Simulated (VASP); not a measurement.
Runs of VASP 6.6.1 on HfCo. It takes space group Cmcm (No. 63, orthorhombic). Conventional cell: a = 3.166 Å, b = 9.398 Å, c = 4.180 Å, α = 90.00°, β = 90.00°, γ = 90.00°. Around Hf (site symmetry m2m) lie 7 Co at 2.58 to 2.67 Å. Around Co (site symmetry m2m) lie 7 Hf at 2.58 to 2.67 Å and 2 Co at 2.63 Å. The cell comes from a database or a generator and needn't be the stable form of this composition.

```tsv
U	gap on the mesh (eV)	pressure (GPa)	moment (μB)	largest force (eV/Å)
Co d U = 8 eV, Hf d U = 8 eV	none	24.1	0.00	(b)
Co d U = 3 eV, Hf d U = 3 eV	none	-2.5	0.00	0.09
Co d U = 5 eV, Hf d U = 5 eV	none	7.0	0.00	(a)
Co d U = 6 eV, Hf d U = 6 eV	none	(c)	0.00	0.12
Co d U = 4 eV, Hf d U = 4 eV	none	1.1	0.00	0.11
Co d U = 2 eV, Hf d U = 2 eV	none	-5.4	0.00	0.12
```

Alike in all rows: task single point; level LDA+U; potentials or basis VASP PAW LDA potentials, release 64 (Hf_pv, Co); spin collinear, antiferromagnetic start; cell as given; k mesh 7 × 7 × 5; cutoff (eV) 520; smearing fermi-dirac 0.05 eV.

Problem. Fill in the values left out.

Solution. (a) 0.08; (b) 0.42; (c) 13.0.

Caveats: the U is typed as a test and isn't derived for this compound.

A k mesh can miss the band edges, and the runs leave out spin-orbit coupling on Hf.

A gap of «none» marks a metal or a gap under the smearing width.

Timing: 6 timed runs behind this (LDA+U single point; inputs of 4 atoms) took 3.2 to 4.5 min of wall time each (median 3.8 min), on one MPI rank of AMD EPYC 9R45 (Zen 5). Launch command: `mpirun -np 1 vasp_std > vasp.out`. The hosts were shared, so the times are rough.
